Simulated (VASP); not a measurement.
Wanted: the native input for a VASP 6.6.1 run.

| Item | Value |
| --- | --- |
| Task | band structure |
| Functional | LDA |
| Potentials or basis | VASP PAW LDA potentials, release 64 (Sn_d, S) |
| Cutoff | 520 eV |
| k mesh | 8 × 8 × 6 |
| Occupations | gaussian, width 0.02 eV |
| Spin | no spin polarisation |
| Ladder | free |
| Further INCAR settings | ALGO = Normal; EDIFF = 1e-06 |

SnS2 (Berndtite-2T):

```
CELL_PARAMETERS angstrom
3.63900 0.00000 0.00000
-1.81950 3.15147 0.00000
0.00000 0.00000 5.86800
ATOMIC_POSITIONS crystal
Sn 0.00000 0.00000 0.00000
S 0.66667 0.33333 0.75000
S 0.33333 0.66667 0.25000
```

These files were run (other wordings do the same):

POSCAR

```
SnS2
1.0
    3.6390000000      0.0000000000      0.0000000000
   -1.8195000000      3.1514664444      0.0000000000
    0.0000000000      0.0000000000      5.8680000000
Sn S
1 2
Direct
    0.0000000000      0.0000000000      0.0000000000
    0.6666666667      0.3333333333      0.7500000000
    0.3333333333      0.6666666667      0.2500000000
```

INCAR.step1

```
SYSTEM = SnS2
PREC = Accurate ; ENCUT = 520
EDIFF = 1E-6 ; ISMEAR = 0
SIGMA = 0.02 ; LREAL = .FALSE.
LASPH = .TRUE. ; NELM = 60
ALGO = Normal ; ISIF = 2
LWAVE = .FALSE. ; LCHARG = .TRUE.
GGA = CA
```

KPOINTS.step1

```
regular mesh
0
G
  8 8 6
  0 0 0
```

INCAR.step2

```
SYSTEM = SnS2
PREC = Accurate ; ENCUT = 520
EDIFF = 1E-6 ; ISMEAR = 0
SIGMA = 0.05 ; LREAL = .FALSE.
LASPH = .TRUE. ; NELM = 60
ALGO = Normal ; ISIF = 2
LWAVE = .FALSE. ; LCHARG = .FALSE.
GGA = CA ; ICHARG = 11
```

KPOINTS.step2

```
path GMKGALHA,LM,KH
15
line-mode
reciprocal
 0.0000000000  0.0000000000  0.0000000000  G
 0.5000000000  0.0000000000  0.0000000000  M

 0.5000000000  0.0000000000  0.0000000000  M
 0.3333333333  0.3333333333  0.0000000000  K

 0.3333333333  0.3333333333  0.0000000000  K
 0.0000000000  0.0000000000  0.0000000000  G

 0.0000000000  0.0000000000  0.0000000000  G
 0.0000000000  0.0000000000  0.5000000000  A

 0.0000000000  0.0000000000  0.5000000000  A
 0.5000000000  0.0000000000  0.5000000000  L

 0.5000000000  0.0000000000  0.5000000000  L
 0.3333333333  0.3333333333  0.5000000000  H

 0.3333333333  0.3333333333  0.5000000000  H
 0.0000000000  0.0000000000  0.5000000000  A

 0.5000000000  0.0000000000  0.5000000000  L
 0.5000000000  0.0000000000  0.0000000000  M

 0.3333333333  0.3333333333  0.0000000000  K
 0.3333333333  0.3333333333  0.5000000000  H
```

Potentials or basis: VASP PAW LDA potentials, release 64 (Sn_d, S).

Launch:

```sh
$ cat potpaw_LDA.64/Sn_d/POTCAR potpaw_LDA.64/S/POTCAR > POTCAR
$ cp INCAR.step1 INCAR
$ cp KPOINTS.step1 KPOINTS
$ mpirun -np 1 vasp_std > vasp.out
$ cp INCAR.step2 INCAR
$ cp KPOINTS.step2 KPOINTS
$ mpirun -np 1 vasp_std > vasp.out
```

Results of the run:

```yaml
Band_gap_on_the_k_mesh: 1.27 eV, indirect (least direct gap 1.77 eV)
Band_gap_along_the_path: 1.26 eV, indirect (least direct gap 1.77 eV)
```

Caveat: the log is that of the step along the path at fixed density, whose energy, stress, charges and moments have no meaning; spin-orbit coupling is left out, which moves the levels of the heavy elements.

It took 93 s on 1 thread of Intel(R) Xeon(R) Platinum 8488C (Sapphire Rapids) (shared host), peak memory 0.26 GiB.
